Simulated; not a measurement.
input.yaml

```yaml
crystal:
  lattice:
    - [3.2403848337, 0.0, 0.0]
    - [-1.6201924168, 4.4090524762, 0.0]
    - [0.0, 0.0, 26.3211591034]
  atoms:
    - { symbol: P, position: [0.3293361786, 0.6586723572, 0.2849418588] }
    - { symbol: P, position: [0.0818837326, 0.1637674652, 0.2978582048] }
    - { symbol: Nb, position: [0.4882121468, 0.9764242936, 0.3661481485] }
    - { symbol: P, position: [0.7723290411, 0.5446580823, 0.3907440589] }
    - { symbol: P, position: [0.0501107812, 0.1002215625, 0.4412591178] }
    - { symbol: Nb, position: [0.3342276756, 0.6684553511, 0.4658550282] }
    - { symbol: P, position: [0.7405560898, 0.4811121795, 0.5341449718] }
    - { symbol: P, position: [0.4931036438, 0.9862072875, 0.5470613179] }
    - { symbol: Nb, position: [0.899432058, 0.798864116, 0.6153512615] }
    - { symbol: P, position: [0.1835489523, 0.3670979046, 0.6399471719] }
    - { symbol: P, position: [0.4613306924, 0.9226613848, 0.6904622308] }
    - { symbol: Nb, position: [0.7454475867, 0.4908951735, 0.7150581412] }
basis:
  ecutwfc: 420
kpoints:
  mp_grid: { grid: [11, 8, 1] }
hamiltonian:
  xc: pbesol
scf:
  occupations: { method: gaussian, width: 0.1 }
output:
  forces: true
  eigenvalues: true
relax:
  adjacent_minimum: "off"
  f_tol: 0.02
  max_steps: 60
efield:
  axis: 3
  dipole_correction: true
  ramp_width: 0.04
```

Command:
```bash
dft run input.yaml --threads 1 --pin off --max-ram 2560MiB --backend cpu --events-out ev --progress --plain --runs-dir out
```

Method: DFT PBEsol, scalar-relativistic, plane waves, PAW.

Part of what the program printed, abridged:

```
Warning: crystal.symmetry: narrowed to the stabiliser of the k-point mesh — unitary ops 2 → 1; excluded 1 operation that carries a point of the 11×8×1 mesh (shift [0, 0, 0]) off the mesh (the run samples exactly the mesh kpoints.mp_grid names, as under crystal.symmetry.detect: false, and its converged state has the mesh's symmetry, not the crystal's; ε∞, the Born charges and the force constants of a linear response (`dielectric:` by the response, `phonons.method: dfpt`) are averaged over those of the crystal's operations that the state keeps within a tolerance, where `mesh_tensors`, `unaveraged_element` or `gamma_mean_max_change_ev_ang2` stands beside them; a row that `dielectric.field_direc ...
Pseudopotentials: kind: paw
Pseudopotential: P, paw, valence charge 5, recommended cutoff 420 eV (normal)
Pseudopotential: Nb, paw, valence charge 13, recommended cutoff 420 eV (normal)
Functional definition: PBEsol
Crystal: 12 atoms, lattice volume = 376.051 Å³
Basis set: ecut = 420 eV, 7353 PW (Γ), exchange–correlation on 48×64×360 points (8 copies of the dense FFT grid, shifted against one another)
Bands: 58, of which v1, the nominal top of the filled ones, is band 46 counted from 1 (45 counted from 0)
Symmetry: 1 space group operations
k-points: 45 of 88 (time reversal used)
Initial density: superposition of atomic densities (neutral atoms: chi_scale 0, normalization atom), corrected by the library's trained network
Initial wavefunctions: pseudopotential atomic-orbital guess
Functional: x = pbesol(κ = 0.804, μ = 0.12345679), c = pbesol(β = 0.046)
SCF iter   1: F=—  HF=-23906.933523 eV  |F-HF|=—  |Δ(HF+E_count)|=         —  Δρ=6.15e-3  dr2=1.96e0  ethr=1.77e-3  p=0.137 e·Å  D=6.57e-2 V/Å  ΔV_dip=-1.73 eV  dr2_dipole=1.20e0  V_vac-E_F(+/−)=3.80/5.53 eV  ⟨swp⟩=9.1  Hψ=14193  notcnv=0
efield: sawtooth ramp at fractional position 0.9800 (placed from the atoms, in the widest stretch of the axis that holds none; the zero of the levels goes with the place), width 0.0400; the density the first Hamiltonian is built on has a dipole p = 0.137 e·Å; the dipole correction subtracts the counter field D = 6.57e-2 V/Å, which shifts the + side's vacuum level by -1.73 eV against the − side's; the planar-averaged density in the ramp window peaks in size at 2.2e-5 e/Å³
SCF iter   2: F=—  HF=-23906.879459 eV  |F-HF|=—  |Δ(HF+E_count)|=   5.41e-2  Δρ=2.72e-3  dr2=2.09e-1  ethr=1.77e-3  p=0.202 e·Å  D=9.71e-2 V/Å  ΔV_dip=-2.55 eV  dr2_dipole=1.33e-1  V_vac-E_F(+/−)=3.26/5.81 eV  ⟨swp⟩=2.0  Hψ=3256  notcnv=0  defer=74
SCF iter   3: F=—  HF=-23906.874716 eV  |F-HF|=—  |Δ(HF+E_count)|=   4.74e-3  Δρ=7.26e-4  dr2=9.07e-3  ethr=2.27e-4  p=0.194 e·Å  D=9.32e-2 V/Å  ΔV_dip=-2.45 eV  dr2_dipole=4.78e-4  V_vac-E_F(+/−)=3.33/5.78 eV  ⟨swp⟩=2.5  Hψ=3304  notcnv=0  defer=224
SCF iter   4: F=—  HF=-23906.874213 eV  |F-HF|=—  |Δ(HF+E_count)|=   5.03e-4  Δρ=3.55e-4  dr2=2.51e-3  ethr=9.86e-6  p=0.202 e·Å  D=9.72e-2 V/Å  ΔV_dip=-2.56 eV  dr2_dipole=1.15e-4  V_vac-E_F(+/−)=3.24/5.80 eV  ⟨swp⟩=2.1  Hψ=3938  notcnv=0  defer=71
SCF iter   5: F=—  HF=-23906.874089 eV  |F-HF|=—  |Δ(HF+E_count)|=   1.25e-4  Δρ=1.97e-4  dr2=6.80e-4  ethr=2.73e-6  p=0.206 e·Å  D=9.90e-2 V/Å  ΔV_dip=-2.61 eV  dr2_dipole=6.62e-5  V_vac-E_F(+/−)=3.20/5.80 eV  ⟨swp⟩=2.2  Hψ=3645  notcnv=0  defer=71
SCF iter   6: F=—  HF=-23906.874026 eV  |F-HF|=—  |Δ(HF+E_count)|=   6.24e-5  Δρ=5.97e-5  dr2=8.08e-5  ethr=7.39e-7  p=0.207 e·Å  D=9.98e-2 V/Å  ΔV_dip=-2.63 eV  dr2_dipole=5.83e-6  V_vac-E_F(+/−)=3.18/5.80 eV  ⟨swp⟩=2.4  Hψ=3602  notcnv=0  defer=71
SCF iter   7: F=-23906.874025 eV  HF=-23906.874028 eV  |F-HF|=3.03e-6  |Δ(HF+E_count)|=   2.16e-6  Δρ=2.42e-5  dr2=7.78e-6  ethr=1.09e-8  p=0.209 e·Å  D=1.00e-1 V/Å  ΔV_dip=-2.64 eV  dr2_dipole=9.31e-7  V_vac-E_F(+/−)=3.16/5.80 eV  ⟨swp⟩=15.4  Hψ=15658  notcnv=0
SCF 1 converged in 7 iterations: F = -23906.874025 eV  dr2 = 7.78e-6
relax step   1: F+E_penalty+E_count = -23906.87402544 eV  Δ(F+E_penalty+E_count) = +0.000e0 eV  max|allowed force component| = 1.378e0 eV/Å  Δτ_max = 0.0000 Å  (7 SCF iters, dr2 threshold 1.00e-5 eV, accepted)
Initial density: handed on by an earlier stage of this run
Initial wavefunctions: those handed on with the density
SCF iter   1: F=—  HF=-23907.163941 eV  |F-HF|=—  |Δ(HF+E_count)|=         —  Δρ=1.03e-2  dr2=2.65e0  ethr=2.92e-3  p=0.209 e·Å  D=1.00e-1 V/Å  ΔV_dip=-2.64 eV  dr2_dipole=1.34e0  V_vac-E_F(+/−)=3.15/5.80 eV  ⟨swp⟩=1.1  Hψ=9387  notcnv=0  defer=206
efield: sawtooth ramp at fractional position 0.9800 (handed on by an earlier solve), width 0.0400; the density the first Hamiltonian is built on has a dipole p = 0.209 e·Å; the dipole correction subtracts the counter field D = 1.00e-1 V/Å, which shifts the + side's vacuum level by -2.64 eV against the − side's; the planar-averaged density in the ramp window peaks in size at 2.5e-6 e/Å³
SCF iter   2: F=—  HF=-23907.081269 eV  |F-HF|=—  |Δ(HF+E_count)|=   8.27e-2  Δρ=3.81e-3  dr2=1.72e-1  ethr=2.89e-3  p=0.221 e·Å  D=1.06e-1 V/Å  ΔV_dip=-2.80 eV  dr2_dipole=5.13e-3  V_vac-E_F(+/−)=3.00/5.79 eV  ⟨swp⟩=2.1  Hψ=3101  notcnv=0  defer=206
SCF iter   3: F=—  HF=-23907.058037 eV  |F-HF|=—  |Δ(HF+E_count)|=   2.32e-2  Δρ=1.70e-3  dr2=3.59e-2  ethr=1.87e-4  p=0.210 e·Å  D=1.01e-1 V/Å  ΔV_dip=-2.66 eV  dr2_dipole=2.64e-4  V_vac-E_F(+/−)=3.12/5.79 eV  ⟨swp⟩=3.4  Hψ=5874  notcnv=0  defer=229
SCF iter   4: F=—  HF=-23907.051350 eV  |F-HF|=—  |Δ(HF+E_count)|=   6.69e-3  Δρ=3.79e-4  dr2=2.21e-3  ethr=3.90e-5  p=0.212 e·Å  D=1.02e-1 V/Å  ΔV_dip=-2.69 eV  dr2_dipole=3.28e-4  V_vac-E_F(+/−)=3.09/5.78 eV  ⟨swp⟩=2.0  Hψ=3825  notcnv=0  defer=230
SCF iter   5: F=—  HF=-23907.051333 eV  |F-HF|=—  |Δ(HF+E_count)|=   1.64e-5  Δρ=1.78e-4  dr2=3.53e-4  ethr=2.40e-6  p=0.212 e·Å  D=1.02e-1 V/Å  ΔV_dip=-2.68 eV  dr2_dipole=9.51e-9  V_vac-E_F(+/−)=3.09/5.78 eV  ⟨swp⟩=2.2  Hψ=3691  notcnv=0  defer=231
SCF iter   6: F=-23907.051250 eV  HF=-23907.051311 eV  |F-HF|=6.14e-5  |Δ(HF+E_count)|=   2.20e-5  Δρ=6.35e-5  dr2=6.48e-5  ethr=1.09e-7  p=0.212 e·Å  D=1.02e-1 V/Å  ΔV_dip=-2.68 eV  dr2_dipole=8.36e-6  V_vac-E_F(+/−)=3.09/5.77 eV  ⟨swp⟩=16.4  Hψ=16111  notcnv=0
SCF 2 converged in 6 iterations: F = -23907.051250 eV  dr2 = 6.48e-5
relax step   2: F+E_penalty+E_count = -23907.05125001 eV  Δ(F+E_penalty+E_count) = -1.772e-1 eV  max|allowed force component| = 1.216e0 eV/Å  Δτ_max = 0.1947 Å  (6 SCF iters, dr2 threshold 1.00e-4 eV, accepted)
SCF iter   1: F=—  HF=-23907.248267 eV  |F-HF|=—  |Δ(HF+E_count)|=         —  Δρ=6.35e-3  dr2=8.81e-1  ethr=1.04e-3  p=0.212 e·Å  D=1.02e-1 V/Å  ΔV_dip=-2.68 eV  dr2_dipole=6.41e-1  V_vac-E_F(+/−)=3.03/5.71 eV  ⟨swp⟩=2.0  Hψ=9003  notcnv=0  defer=244
efield: sawtooth ramp at fractional position 0.9800 (handed on by an earlier solve), width 0.0400; the density the first Hamiltonian is built on has a dipole p = 0.212 e·Å; the dipole correction subtracts the counter field D = 1.02e-1 V/Å, which shifts the + side's vacuum level by -2.68 eV against the − side's; the planar-averaged density in the ramp window peaks in size at 9.1e-7 e/Å³
   ...
SCF 10 converged in 5 iterations: F = -23908.217155 eV  dr2 = 1.37e-5
relax step  10: F+E_penalty+E_count = -23908.21715467 eV  Δ(F+E_penalty+E_count) = -1.182e-2 eV  max|allowed force component| = 1.019e-1 eV/Å  Δτ_max = 0.0372 Å  (5 SCF iters, dr2 threshold 5.65e-5 eV, accepted)
SCF iter   1: F=—  HF=-23908.220547 eV  |F-HF|=—  |Δ(HF+E_count)|=         —  Δρ=9.40e-4  dr2=7.76e-3  ethr=2.57e-4  p=0.097 e·Å  D=4.69e-2 V/Å  ΔV_dip=-1.23 eV  dr2_dipole=9.82e-4  V_vac-E_F(+/−)=4.02/5.26 eV  ⟨swp⟩=2.0  Hψ=4266  notcnv=0  defer=212
efield: sawtooth ramp at fractional position 0.9800 (handed on by an earlier solve), width 0.0400; the density the first Hamiltonian is built on has a dipole p = 0.097 e·Å; the dipole correction subtracts the counter field D = 4.69e-2 V/Å, which shifts the + side's vacuum level by -1.23 eV against the − side's; the planar-averaged density in the ramp window peaks in size at 7.8e-7 e/Å³
SCF iter   2: F=—  HF=-23908.220117 eV  |F-HF|=—  |Δ(HF+E_count)|=   4.30e-4  Δρ=2.92e-4  dr2=7.63e-4  ethr=8.43e-6  p=0.097 e·Å  D=4.67e-2 V/Å  ΔV_dip=-1.23 eV  dr2_dipole=2.60e-5  V_vac-E_F(+/−)=4.03/5.26 eV  ⟨swp⟩=2.0  Hψ=4196  notcnv=0  defer=207
SCF iter   3: F=—  HF=-23908.220015 eV  |F-HF|=—  |Δ(HF+E_count)|=   1.02e-4  Δρ=1.17e-4  dr2=1.67e-4  ethr=8.30e-7  p=0.097 e·Å  D=4.68e-2 V/Å  ΔV_dip=-1.23 eV  dr2_dipole=7.60e-7  V_vac-E_F(+/−)=4.03/5.26 eV  ⟨swp⟩=2.1  Hψ=3835  notcnv=0  defer=207
SCF iter   4: F=—  HF=-23908.219985 eV  |F-HF|=—  |Δ(HF+E_count)|=   3.05e-5  Δρ=2.61e-5  dr2=6.03e-6  ethr=1.81e-7  p=0.097 e·Å  D=4.67e-2 V/Å  ΔV_dip=-1.23 eV  dr2_dipole=4.36e-7  V_vac-E_F(+/−)=4.03/5.26 eV  ⟨swp⟩=2.2  Hψ=3926  notcnv=0  defer=207
SCF iter   5: F=—  HF=-23908.219984 eV  |F-HF|=—  |Δ(HF+E_count)|=   7.60e-7  Δρ=9.33e-6  dr2=1.33e-6  ethr=8.98e-10  p=0.097 e·Å  D=4.68e-2 V/Å  ΔV_dip=-1.23 eV  dr2_dipole=1.46e-7  V_vac-E_F(+/−)=4.03/5.26 eV  ⟨swp⟩=14.9  Hψ=14829  notcnv=0
SCF iter   6: F=-23908.219984 eV  HF=-23908.219984 eV  |F-HF|=1.47e-7  |Δ(HF+E_count)|=   1.24e-7  Δρ=4.01e-6  dr2=2.26e-7  ethr=8.98e-10  p=0.097 e·Å  D=4.68e-2 V/Å  ΔV_dip=-1.23 eV  dr2_dipole=3.61e-8  V_vac-E_F(+/−)=4.03/5.26 eV  ⟨swp⟩=5.5  Hψ=8839  notcnv=0
SCF 11 converged in 6 iterations: F = -23908.219984 eV  dr2 = 2.26e-7
relax step  11: F+E_penalty+E_count = -23908.21998409 eV  Δ(F+E_penalty+E_count) = -2.829e-3 eV  max|allowed force component| = 4.902e-2 eV/Å  Δτ_max = 0.0126 Å  (6 SCF iters, dr2 threshold 8.26e-7 eV, accepted)
SCF iter   1: F=—  HF=-23908.220750 eV  |F-HF|=—  |Δ(HF+E_count)|=         —  Δρ=4.73e-4  dr2=9.70e-4  ethr=2.53e-5  p=0.097 e·Å  D=4.68e-2 V/Å  ΔV_dip=-1.23 eV  dr2_dipole=1.28e-5  V_vac-E_F(+/−)=4.03/5.26 eV  ⟨swp⟩=2.3  Hψ=4964  notcnv=0  defer=148
efield: sawtooth ramp at fractional position 0.9800 (handed on by an earlier solve), width 0.0400; the density the first Hamiltonian is built on has a dipole p = 0.097 e·Å; the dipole correction subtracts the counter field D = 4.68e-2 V/Å, which shifts the + side's vacuum level by -1.23 eV against the − side's; the planar-averaged density in the ramp window peaks in size at 6.2e-7 e/Å³
SCF iter   2: F=—  HF=-23908.220560 eV  |F-HF|=—  |Δ(HF+E_count)|=   1.90e-4  Δρ=1.93e-4  dr2=2.93e-4  ethr=1.05e-6  p=0.098 e·Å  D=4.70e-2 V/Å  ΔV_dip=-1.24 eV  dr2_dipole=1.45e-5  V_vac-E_F(+/−)=4.02/5.26 eV  ⟨swp⟩=3.1  Hψ=5246  notcnv=0  defer=150
SCF iter   3: F=—  HF=-23908.220510 eV  |F-HF|=—  |Δ(HF+E_count)|=   4.94e-5  Δρ=6.21e-5  dr2=3.51e-5  ethr=3.18e-7  p=0.098 e·Å  D=4.70e-2 V/Å  ΔV_dip=-1.24 eV  dr2_dipole=4.83e-7  V_vac-E_F(+/−)=4.03/5.26 eV  ⟨swp⟩=2.0  Hψ=4294  notcnv=0  defer=150
SCF iter   4: F=—  HF=-23908.220465 eV  |F-HF|=—  |Δ(HF+E_count)|=   4.51e-5  Δρ=1.27e-5  dr2=1.08e-6  ethr=3.81e-8  p=0.098 e·Å  D=4.70e-2 V/Å  ΔV_dip=-1.24 eV  dr2_dipole=1.56e-8  V_vac-E_F(+/−)=4.03/5.26 eV  ⟨swp⟩=3.3  Hψ=5159  notcnv=0  defer=150
SCF iter   5: F=—  HF=-23908.220465 eV  |F-HF|=—  |Δ(HF+E_count)|=   2.17e-7  Δρ=4.86e-6  dr2=1.96e-7  ethr=1.17e-9  p=0.098 e·Å  D=4.70e-2 V/Å  ΔV_dip=-1.24 eV  dr2_dipole=2.48e-11  V_vac-E_F(+/−)=4.03/5.26 eV  ⟨swp⟩=2.5  Hψ=4664  notcnv=0  defer=150
SCF iter   6: F=-23908.220465 eV  HF=-23908.220465 eV  |F-HF|=1.05e-8  |Δ(HF+E_count)|=   1.07e-7  Δρ=2.07e-6  dr2=4.00e-8  ethr=1.09e-10  p=0.098 e·Å  D=4.70e-2 V/Å  ΔV_dip=-1.24 eV  dr2_dipole=2.68e-9  V_vac-E_F(+/−)=4.03/5.26 eV  ⟨swp⟩=12.6  Hψ=12639  notcnv=0
SCF 12 converged in 6 iterations: F = -23908.220465 eV  dr2 = 4.00e-8
relax step  12: F+E_penalty+E_count = -23908.22046547 eV  Δ(F+E_penalty+E_count) = -4.814e-4 eV  max|allowed force component| = 2.790e-2 eV/Å  Δτ_max = 0.0094 Å  (6 SCF iters, accepted)
SCF iter   1: F=—  HF=-23908.221117 eV  |F-HF|=—  |Δ(HF+E_count)|=         —  Δρ=5.29e-4  dr2=2.99e-3  ethr=1.31e-5  p=0.098 e·Å  D=4.70e-2 V/Å  ΔV_dip=-1.24 eV  dr2_dipole=1.34e-3  V_vac-E_F(+/−)=4.03/5.27 eV  ⟨swp⟩=2.7  Hψ=5092  notcnv=0  defer=138
efield: sawtooth ramp at fractional position 0.9800 (handed on by an earlier solve), width 0.0400; the density the first Hamiltonian is built on has a dipole p = 0.098 e·Å; the dipole correction subtracts the counter field D = 4.70e-2 V/Å, which shifts the + side's vacuum level by -1.24 eV against the − side's; the planar-averaged density in the ramp window peaks in size at 6.3e-7 e/Å³
SCF iter   2: F=—  HF=-23908.220901 eV  |F-HF|=—  |Δ(HF+E_count)|=   2.16e-4  Δρ=2.88e-4  dr2=7.34e-4  ethr=3.25e-6  p=0.099 e·Å  D=4.74e-2 V/Å  ΔV_dip=-1.25 eV  dr2_dipole=3.63e-7  V_vac-E_F(+/−)=4.03/5.27 eV  ⟨swp⟩=2.7  Hψ=4431  notcnv=0  defer=135
SCF iter   3: F=—  HF=-23908.220758 eV  |F-HF|=—  |Δ(HF+E_count)|=   1.43e-4  Δρ=1.21e-4  dr2=1.76e-4  ethr=7.98e-7  p=0.099 e·Å  D=4.76e-2 V/Å  ΔV_dip=-1.25 eV  dr2_dipole=1.93e-5  V_vac-E_F(+/−)=4.03/5.28 eV  ⟨swp⟩=2.8  Hψ=4376  notcnv=0  defer=135
SCF iter   4: F=—  HF=-23908.220721 eV  |F-HF|=—  |Δ(HF+E_count)|=   3.70e-5  Δρ=2.61e-5  dr2=1.12e-5  ethr=1.92e-7  p=0.099 e·Å  D=4.76e-2 V/Å  ΔV_dip=-1.25 eV  dr2_dipole=3.38e-6  V_vac-E_F(+/−)=4.03/5.28 eV  ⟨swp⟩=2.6  Hψ=4288  notcnv=0  defer=135
SCF iter   5: F=—  HF=-23908.220684 eV  |F-HF|=—  |Δ(HF+E_count)|=   3.71e-5  Δρ=6.30e-6  dr2=5.33e-7  ethr=1.22e-8  p=0.099 e·Å  D=4.76e-2 V/Å  ΔV_dip=-1.25 eV  dr2_dipole=1.65e-7  V_vac-E_F(+/−)=4.03/5.28 eV  ⟨swp⟩=2.1  Hψ=3614  notcnv=0  defer=135
SCF iter   6: F=-23908.220684 eV  HF=-23908.220684 eV  |F-HF|=1.79e-8  |Δ(HF+E_count)|=   1.63e-8  Δρ=2.35e-6  dr2=4.84e-8  ethr=1.09e-10  p=0.099 e·Å  D=4.76e-2 V/Å  ΔV_dip=-1.25 eV  dr2_dipole=8.26e-9  V_vac-E_F(+/−)=4.03/5.28 eV  ⟨swp⟩=14.3  Hψ=14467  notcnv=0
SCF 13 converged in 6 iterations: F = -23908.220684 eV  dr2 = 4.84e-8
relax step  13: F+E_penalty+E_count = -23908.22068359 eV  Δ(F+E_penalty+E_count) = -2.181e-4 eV  max|allowed force component| = 1.251e-2 eV/Å  Δτ_max = 0.0142 Å  (6 SCF iters, accepted)
SCF converged after 6 iterations
Free energy (F): -23908.220684 eV
Harris-Foulkes:  -23908.220684 eV  (|F-HF|=1.79e-8)
Internal energy: -23908.187425 eV  (E = F + TS)
E sigma→0 (E₀):  -23908.204054 eV
Entropy (-TS):   -0.033258 eV (-2.772 meV/atom)
Fermi energy:    4.427226 eV
Dipole field:    D = 0.047660 V/Å  (p = 0.099047 e·Å, saw-weighted, corrected)
Work function:   Φ+ = 4.0248 eV   Φ− = 5.2792 eV
Levels:          The Fermi level and band energies are counted from a zero that moves with the ramp; work functions are not
--- Per-component energies (eV) ---
  E_band       = -1080.442019
  E_kinetic    = 2151.828253
  E_local      = -68959.007815  (includes V_loc(G=0)·N_el)
  E_nonlocal   = 753.516707
  E_hartree    = 33406.702736
  E_xc         = -1192.206706
  E_vxc        = -1343.959489  (∫ρ·V_xc dr)
  E_paw        = -16503.250682  (= ΣΔE_a)
  E_vpaw       = -494.888665  (= ΣTr[D̂ρ^β])
  E_aug_tail   = 0.000051  (compensation charges beyond the density's cutoff)
  E_efield     = 0.002360  (sawtooth field / dipole correction)
  E_vefield    = -1.365815  (∫n·V_field dr)
  E_ewald      = 26433.104065
  E_core_change = 1.123604  (= ΣΔE_core)
  E_smearing   = -0.033258  (= −TS)
--- Forces (eV/Å), atoms counted from 1 ---
  atom   1  P      0.00027655     0.00033617    -0.00490633
  atom   2  P     -0.00025109    -0.00625448     0.00437636
  atom   3  Nb     0.00057432     0.01132067    -0.00528940
  atom   4  P     -0.00011095    -0.00691704     0.01130966
  atom   5  P     -0.00022838     0.01251057     0.00183683
  atom   6  Nb    -0.00017212    -0.00551423    -0.00415530
  atom   7  P      0.00015918    -0.00500424    -0.00240662
  atom   8  P     -0.00047890     0.00417639    -0.01136864
  atom   9  Nb     0.00033584    -0.00012332     0.01106264
  atom  10  P      0.00027621    -0.00401921    -0.00076303
  atom  11  P      0.00070926     0.00155512     0.00100922
  atom  12  Nb    -0.00108974    -0.00206103    -0.00071283
--- Band table (eV; the first three rows and the last of 45) ---
  k-point 0: bands = ["-50.4605", "-50.4068", "-50.3748", "-50.1099", "-26.7764", "-26.7400", "-26.6400", "-26.5677", "-26.5588", "-26.4843", "-26.4537", "-26.4280", "-26.3893", "-26.3173", "-26.2120", "-26.1717", "-9.7283", "-9.4020", "-8.0971", "-7.4940", "-6.0039", "-5.4077", "-3.4338", "-3.1454", "-1.9620", "-1.3052", "-1.1080", "-0.3078", "-0.1327", "0.3787", "1.0456", "1.2709", "1.4092", "1.5732", "1.7401", "1.8156", "2.2704", "2.3072", "2.4132", "2.6639", "2.6680", "3.2998", "3.3821", "3.5675", "4.3523", "4.5644", "4.8112", "5.2747", "5.6699", "6.0888", "6.2617", "6.5388", "6.5459", "6.7514", "7.4474", "7.6033", "7.7067", "7.8441"]
  k-point 1: bands = ["-50.4594", "-50.4067", "-50.3758", "-50.1099", "-26.7996", "-26.7267", "-26.6436", "-26.5667", "-26.5582", "-26.4872", "-26.4539", "-26.4249", "-26.3866", "-26.3186", "-26.2128", "-26.1718", "-9.6147", "-9.3022", "-8.0133", "-7.4415", "-5.9506", "-5.4423", "-4.2201", "-3.5154", "-1.6010", "-1.2311", "-0.8492", "-0.4361", "-0.0592", "0.7788", "1.0386", "1.2414", "1.3618", "1.6521", "1.6743", "1.8144", "2.2905", "2.3966", "2.4328", "2.7291", "2.7530", "3.2045", "3.3115", "3.5648", "4.4234", "4.5156", "4.8339", "5.3685", "5.6254", "6.0079", "6.1446", "6.5900", "6.6108", "6.6410", "7.2391", "7.3123", "7.6708", "7.8486"]
  k-point 2: bands = ["-50.4566", "-50.4066", "-50.3784", "-50.1098", "-26.8341", "-26.7167", "-26.6523", "-26.5646", "-26.5558", "-26.4936", "-26.4544", "-26.4175", "-26.3808", "-26.3218", "-26.2146", "-26.1720", "-9.2953", "-9.0253", "-7.7933", "-7.3008", "-5.9579", "-5.6125", "-5.1614", "-4.1618", "-1.9357", "-1.2553", "-0.6542", "-0.1681", "0.4811", "0.7813", "1.0577", "1.3372", "1.6068", "1.7333", "1.8400", "1.8504", "2.2624", "2.4673", "2.6192", "2.8562", "2.9204", "3.1881", "3.3821", "3.5217", "4.4110", "4.4396", "4.9799", "5.3567", "5.3818", "5.7310", "5.7529", "6.5659", "6.7155", "6.8494", "6.9631", "7.2959", "7.4000", "7.7469"]
  k-point 44: bands = ["-50.4285", "-50.3815", "-50.3556", "-50.0840", "-26.8507", "-26.7908", "-26.7822", "-26.7096", "-26.6009", "-26.5896", "-26.5461", "-26.5184", "-26.5083", "-26.4021", "-26.2801", "-26.1703", "-7.5630", "-7.5090", "-7.1784", "-6.6457", "-5.2840", "-5.0855", "-4.3296", "-3.7068", "-2.0731", "-1.8206", "-1.2952", "-1.2543", "-0.6483", "-0.3757", "-0.1183", "0.4435", "0.6215", "0.7897", "1.0851", "1.1701", "1.5514", "1.6802", "1.9467", "2.1573", "2.2465", "2.5428", "2.7471", "3.0919", "3.4313", "4.0968", "4.4738", "5.0635", "5.8150", "6.1887", "6.6177", "6.6621", "6.9802", "7.1365", "7.2617", "7.3863", "7.7092", "7.9739"]
--- Relaxed structure (13 steps of the walk, 13 accepted, 0 SCFs on fresh bases) ---
  F+E_penalty+E_count = -23908.22068359 eV   max|allowed force component| = 1.251e-2 eV/Å
  atoms:
    - { symbol: P, position: [0.37032733, 0.74056455, 0.27379511] }
    - { symbol: P, position: [0.18021073, 0.35996888, 0.32194991] }
    - { symbol: Nb, position: [0.49106494, 0.98176640, 0.36321553] }
    - { symbol: P, position: [0.77406399, 0.54815241, 0.39410669] }
    - { symbol: P, position: [0.05832462, 0.11688828, 0.44142768] }
    - { symbol: Nb, position: [0.34458396, 0.68916015, 0.46823547] }
    - { symbol: P, position: [0.75117219, 0.50217113, 0.53607064] }
    - { symbol: P, position: [0.50127804, 1.00264000, 0.54933363] }
    - { symbol: Nb, position: [0.91730793, 0.83476352, 0.61905171] }
    - { symbol: P, position: [0.19374014, 0.38784232, 0.62563479] }
    - { symbol: P, position: [0.35983560, 0.71955530, 0.70296786] }
    - { symbol: Nb, position: [0.63760905, 0.27556416, 0.69304244] }
```

The relaxation met its thresholds.

Time: 12 min on 1 thread of Intel(R) Xeon(R) 6975P-C (Granite Rapids), with other jobs on the host, peak memory 1.1 GiB.